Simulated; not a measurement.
# ScGa₃: do energies and stresses tell the same story?

Level of theory: DFT PBE, scalar-relativistic, plane waves, PAW.

Settings: cutoff 420 eV, Γ-centred mesh 10×10×10 on the computed 4-atom cell, Gaussian smearing of 0.10 eV; no spin polarisation.

Relaxed cell: Pm-3m, a = 4.120 Å, b = 4.120 Å, c = 4.120 Å, α = 90.00°, β = 90.00°, γ = 90.00°, 4 atoms in the primitive cell. Whether it is the stable form of this composition wasn't checked.

Energies at zero smearing and pressures from the stress tensor, at volumes with shape and atoms relaxed:
```json
{"V (Å³/atom)": "15.390", "E − E(first) (meV/atom)": "0.00", "P (GPa)": "12.35"}
{"V (Å³/atom)": "15.915", "E − E(first) (meV/atom)": "-34.14", "P (GPa)": "8.54"}
{"V (Å³/atom)": "16.439", "E − E(first) (meV/atom)": "-56.59", "P (GPa)": "5.21"}
{"V (Å³/atom)": "16.964", "E − E(first) (meV/atom)": "-68.76", "P (GPa)": "2.36"}
{"V (Å³/atom)": "17.489", "E − E(first) (meV/atom)": "-72.35", "P (GPa)": "-0.02"}
{"V (Å³/atom)": "18.013", "E − E(first) (meV/atom)": "-68.81", "P (GPa)": "-2.04"}
{"V (Å³/atom)": "18.538", "E − E(first) (meV/atom)": "-59.20", "P (GPa)": "-3.76"}
{"V (Å³/atom)": "19.237", "E − E(first) (meV/atom)": "-38.45", "P (GPa)": "-5.65"}
```

Task: Check P = −dE/dV between neighbouring volumes, and get the bulk modulus from the pressures alone.

Result: With 1 eV/Å³ = 160.2 GPa:
```json
{"middle V (Å³/atom)": "15.652", "−ΔE/ΔV (GPa)": "10.427", "mean P (GPa)": "10.447"}
{"middle V (Å³/atom)": "16.177", "−ΔE/ΔV (GPa)": "6.856", "mean P (GPa)": "6.877"}
{"middle V (Å³/atom)": "16.702", "−ΔE/ΔV (GPa)": "3.715", "mean P (GPa)": "3.788"}
{"middle V (Å³/atom)": "17.226", "−ΔE/ΔV (GPa)": "1.096", "mean P (GPa)": "1.170"}
{"middle V (Å³/atom)": "17.751", "−ΔE/ΔV (GPa)": "-1.081", "mean P (GPa)": "-1.032"}
{"middle V (Å³/atom)": "18.276", "−ΔE/ΔV (GPa)": "-2.934", "mean P (GPa)": "-2.899"}
{"middle V (Å³/atom)": "18.888", "−ΔE/ΔV (GPa)": "-4.754", "mean P (GPa)": "-4.705"}
```

The two differ by 0.07 GPa at most. The mean of two end pressures misses the average over a step by about ΔV² P″/12, up to 0.05 GPa here; with that taken off 0.04 GPa remains. The stress is the derivative of the free energy, not of the energy at zero smearing, and with free energies 0.01 GPa remains. Around V = 17.489 Å³/atom, the two neighbours give B = −V ΔP/ΔV = 17.489 × 4.40 / 1.049 = 73.4 GPa, against B0 = 73.4 GPa from the Birch–Murnaghan fit of the energies.

Cost: 9 runs of about 1.4 core-minutes in all, on Intel Xeon Platinum 8375C (Ice Lake) (shared hosts).